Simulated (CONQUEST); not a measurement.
Hf2H2Pd: equation of state with PBE

Crystal: Hf2H2Pd.

```
Hf Pd H
1.0
     3.24090    0.00000    0.00000
     0.00000    3.24090    0.00000
     0.00000    0.00000   12.06183
Hf Pd H
4 2 4
Cartesian
  0.0000 0.0000 4.3258
  1.6204 1.6204 10.3567
  0.0000 0.0000 7.7360
  1.6204 1.6204 1.7051
  0.0000 0.0000 0.0000
  1.6204 1.6204 6.0309
  0.0000 1.6204 9.0464
  1.6204 0.0000 3.0155
  0.0000 1.6204 3.0155
  1.6204 0.0000 9.0464
```

The cell comes from a database or a generator and needn't be the stable form of this composition.

```
Program             : CONQUEST 1.3
Task                : equation of state
Functional          : PBE
Potentials or basis : PseudoDojo NC PBE, DZP, grid of 32 × 32 × 120 points
k mesh              : 8 × 8 × 3
Occupations         : fermi-dirac, width 0.05 eV
Spin                : no spin polarisation
Solver              : diagonalisation
SCF tolerance       : 1e-06
```

```yaml
Equilibrium_volume: 12.80 Å³/atom
Bulk_modulus_at_fixed_shape_and_positions: 147 GPa
Pressure_derivative_of_the_bulk_modulus: "5.1 (rough: it moves with the points fitted)"
```

Energy against volume, from the lowest point:
| volume (Å³/atom) | energy (meV/atom) |
| --- | --- |
| 11.909 | 32.62 |
| 12.162 | 15.69 |
| 12.416 | 5.16 |
| 12.669 | 0.20 |
| 12.922 | 0.00 |
| 13.176 | 4.06 |
| 13.429 | 12.30 |

All runs of the series together: 36 min on 1 thread of AMD EPYC 7B13 (Zen 3), on a shared host.

Caveat: the DZP basis gives volumes some 2 % larger than converged bases do, and moduli off by several per cent; the cell was scaled at fixed shape and fractional positions, which overstates the stiffness of a crystal with free parameters, most of all of layers and chains; the basis of atomic orbitals isn't converged, which shifts pressures, moduli and gaps. The run has no spin-orbit coupling, so splittings on Hf are missing.
